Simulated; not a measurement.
HgTe (Coloradoite):

```
CELL_PARAMETERS angstrom
0.00000 3.21450 3.21450
3.21450 0.00000 3.21450
3.21450 3.21450 0.00000
ATOMIC_POSITIONS crystal
Hg 0.00000 0.00000 0.00000
Te 0.75000 0.75000 0.75000
```

Base run:

| Property | Result |
| --- | --- |
| Program | unnamed code |
| Functional | LDA |
| Potentials or basis | all-electron LAPW, scalar-relativistic |
| Cutoff | 262 eV (chosen from the basis error) |
| Basis error allowed | 0.001 eV/atom |
| k mesh | 7 × 7 × 7 |
| Occupations | fermi-dirac, width 0.05 eV |
| Spin | no spin polarisation |

Its results: pressure 0.2 GPa.

Task: After a change of settings the same cell gave: pressure 1.8 GPa. Which change was it?
A. functional from LDA to r2SCAN
B. functional from LDA to PBE
C. functional from LDA to PBEsol

Result: C.

PBEsol binds less tightly than LDA, so the same cell stands under more pressure.

Run times: 4 timed runs behind this (inputs of 2 atoms) took 31 to 38 s of wall time each, on one thread of Arm Neoverse V2. The hosts were shared, so the times are rough. The program was a development build.
